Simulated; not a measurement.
**RhPb$_{2}$ (I4/mcm): electronic heat capacity and spin susceptibility from the density of states**

Level of theory: DFT PBE, scalar-relativistic, plane waves, PAW.

Settings: cutoff 420 eV, Γ-centred mesh 8×8×8 on the computed 6-atom cell, Gaussian smearing of 0.10 eV; no spin polarisation.

Relaxed cell: I4/mcm, a = 6.807 Å, b = 6.807 Å, c = 5.918 Å, α = 90.00°, β = 90.00°, γ = 90.00°, 6 atoms in the primitive cell. Whether it is the stable form of this composition wasn't checked.

The density of states at the Fermi level is 3.208 states/eV in the cell of 6 atoms (2 formula units; both spins, tetrahedra on a 12×12×12 mesh).

Q: What Sommerfeld coefficient and Pauli susceptibility does this give?

A: Per formula unit N(E_F) = 1.604 states/eV. γ = (π²/3) k_B² N(E_F) N_A = 2.357 mJ/(mol K²) per state/eV, so γ = 3.8 mJ/(mol K²), a mole of formula units. χ_P = μ_B² N(E_F) N_A = 3.23×10⁻⁵ emu/mol per state/eV gives 5.2×10⁻⁵ emu/mol. This is the bare band result: a measured γ of the same phase is as a rule larger by a factor 1 + λ from phonons and spin fluctuations, the spin part of χ is larger by the Stoner factor, and a measured χ also holds orbital and core terms. N(E_F) at one energy is sensitive to the mesh where the density of states has sharp peaks.

Spin-orbit coupling is left out, which matters for the bands of heavy elements.

Cost: 1 run of about 2.5 core-minutes, on Arm Neoverse V1 (shared hosts).